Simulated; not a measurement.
A plane-wave DFT run (scalar-relativistic PAW potentials unless the input names others): input and command.

```yaml
crystal:
  lattice:
    - [3.9044512986, 0.0, 0.0]
    - [-1.9522256493, 3.3813540124, 0.0]
    - [0.0, 0.0, 6.450783]
  atoms:
    - { symbol: Si, position: [0.6666666667, 0.3333333333, 0.874607] }
    - { symbol: Si, position: [0.3333333333, 0.6666666667, 0.374607] }
    - { symbol: Ge, position: [0.6666666667, 0.3333333333, 0.4693880118] }
    - { symbol: Ge, position: [0.3333333333, 0.6666666667, 0.000392] }
basis:
  ecutwfc: 420
kpoints:
  mp_grid: { grid: [1, 1, 1] }
hamiltonian:
  xc: pbesol
scf:
  occupations: { method: gaussian, width: 0.03 }
  max_iter: 100
output:
  forces: true
  eigenvalues: true
  stress: true
```

```bash
dft run input.yaml --threads 2 --pin off --max-ram 5120MiB --backend cpu --events-out ev --progress --plain --runs-dir out
```

Abridged log:
```
Basis set: ecut = 420 eV, 1689 PW (Γ), exchange–correlation on 54×54×90 points (8 copies of the dense FFT grid, shifted against one another)
Bands: 22, of which v1, the nominal top of the filled ones, is band 18 counted from 1 (17 counted from 0)
Symmetry: 6 space group operations
k-points: 1
SCF iter   1: F=—  HF=-9728.814041 eV  |F-HF|=—  |Δ(HF+E_count)|=         —  Δρ=5.00e-2  dr2=3.48e0  ethr=1.77e-3  ⟨swp⟩=5.0  Hψ=101  notcnv=0
SCF iter   2: F=—  HF=-9728.222879 eV  |F-HF|=—  |Δ(HF+E_count)|=   5.91e-1  Δρ=3.42e-2  dr2=1.20e0  ethr=1.77e-3  ⟨swp⟩=3.0  Hψ=42  notcnv=0
SCF iter   3: F=—  HF=-9728.156830 eV  |F-HF|=—  |Δ(HF+E_count)|=   6.60e-2  Δρ=2.93e-2  dr2=1.35e0  ethr=1.77e-3  ⟨swp⟩=2.0  Hψ=25  notcnv=0
SCF iter   4: F=—  HF=-9728.143610 eV  |F-HF|=—  |Δ(HF+E_count)|=   1.32e-2  Δρ=3.63e-2  dr2=2.52e0  ethr=1.77e-3  ⟨swp⟩=2.0  Hψ=31  notcnv=0
SCF iter   5: F=—  HF=-9728.094682 eV  |F-HF|=—  |Δ(HF+E_count)|=   4.89e-2  Δρ=2.11e-2  dr2=6.49e-1  ethr=1.77e-3  ⟨swp⟩=1.0  Hψ=30  notcnv=0
SCF iter   6: F=—  HF=-9728.038480 eV  |F-HF|=—  |Δ(HF+E_count)|=   5.62e-2  Δρ=1.43e-2  dr2=3.16e-1  ethr=1.77e-3  ⟨swp⟩=1.0  Hψ=22  notcnv=0
SCF iter   7: F=—  HF=-9728.068034 eV  |F-HF|=—  |Δ(HF+E_count)|=   2.96e-2  Δρ=2.29e-2  dr2=8.96e-1  ethr=8.78e-4  ⟨swp⟩=2.0  Hψ=25  notcnv=0  recentre
SCF iter   8: F=—  HF=-9728.031675 eV  |F-HF|=—  |Δ(HF+E_count)|=   3.64e-2  Δρ=1.38e-2  dr2=3.61e-1  ethr=8.78e-4  ⟨swp⟩=1.0  Hψ=22  notcnv=0
   ...
SCF iter  11: F=—  HF=-9728.012192 eV  |F-HF|=—  |Δ(HF+E_count)|=   4.83e-3  Δρ=8.71e-4  dr2=1.15e-3  ethr=7.23e-4  ⟨swp⟩=1.0  Hψ=22  notcnv=0
SCF iter  12: F=—  HF=-9728.012267 eV  |F-HF|=—  |Δ(HF+E_count)|=   7.52e-5  Δρ=1.69e-3  dr2=5.55e-3  ethr=3.21e-6  ⟨swp⟩=1.0  Hψ=22  notcnv=0
SCF iter  13: F=—  HF=-9728.012397 eV  |F-HF|=—  |Δ(HF+E_count)|=   1.30e-4  Δρ=2.54e-3  dr2=1.22e-2  ethr=3.21e-6  ⟨swp⟩=1.0  Hψ=22  notcnv=0
SCF iter  14: F=—  HF=-9728.012156 eV  |F-HF|=—  |Δ(HF+E_count)|=   2.41e-4  Δρ=2.58e-4  dr2=1.16e-4  ethr=3.21e-6  ⟨swp⟩=1.0  Hψ=22  notcnv=0
SCF iter  15: F=—  HF=-9728.012160 eV  |F-HF|=—  |Δ(HF+E_count)|=   4.53e-6  Δρ=2.00e-4  dr2=7.98e-5  ethr=3.22e-7  ⟨swp⟩=1.0  Hψ=22  notcnv=0
SCF iter  16: F=—  HF=-9728.012126 eV  |F-HF|=—  |Δ(HF+E_count)|=   3.41e-5  Δρ=9.98e-5  dr2=2.04e-5  ethr=2.22e-7  ⟨swp⟩=1.0  Hψ=22  notcnv=0
SCF iter  17: F=—  HF=-9728.012126 eV  |F-HF|=—  |Δ(HF+E_count)|=   3.53e-7  Δρ=5.63e-5  dr2=6.31e-6  ethr=5.65e-8  ⟨swp⟩=1.0  Hψ=22  notcnv=0
SCF iter  18: F=-9728.012126 eV  HF=-9728.012126 eV  |F-HF|=4.04e-8  |Δ(HF+E_count)|=   1.38e-7  Δρ=5.38e-6  dr2=5.58e-8  ethr=2.78e-10  ⟨swp⟩=3.0  Hψ=75  notcnv=0
SCF 1 converged in 18 iterations: F = -9728.012126 eV  dr2 = 5.58e-8
SCF converged after 18 iterations
Free energy (F): -9728.012126 eV
Harris-Foulkes:  -9728.012126 eV  (|F-HF|=4.04e-8)
Internal energy: -9727.988594 eV  (E = F + TS)
E sigma→0 (E₀):  -9728.000360 eV
Entropy (-TS):   -0.023531 eV (-5.883 meV/atom)
Fermi energy:    8.193783 eV
--- Forces (eV/Å), atoms counted from 1 ---
  atom   1  Si     0.00000000     0.00000000     1.28573348
  atom   2  Si     0.00000000     0.00000000    -0.46713138
  atom   3  Ge     0.00000000     0.00000000    -0.79797176
  atom   4  Ge     0.00000000     0.00000000    -0.02063355
--- Stress (GPa, compression-positive) ---
       47.093724       0.000000       0.000000
        0.000000      47.093724       0.000000
        0.000000       0.000000      -4.472177
  P = ⅓ Tr σ = 29.9051 GPa (299.051 kbar)
```

Task: What is wrong with this input?

Result: The fault is one k-point for a small cell (kpoints.mp_grid.grid: [12, 12, 6] → [1, 1, 1], the first being the value of the sound run). Setting it back cures it. The run converged all the same, with an energy at zero smearing 5.4 eV/atom above the reference's, pressure 29.91 GPa, largest force 1.286 eV/Å, gap on the mesh 0.04 eV, so convergence alone doesn't show that an input is right. A reference run from the same start on usual settings converged with pressure 0.44 GPa, largest force 1.995 eV/Å, gap on the mesh 0.12 eV.

Time: 0.81 s on 2 threads of Intel(R) Xeon(R) Platinum 8259CL CPU @ 2.50GHz (Skylake/Cascade Lake), with other jobs on the host, peak memory 0.32 GiB.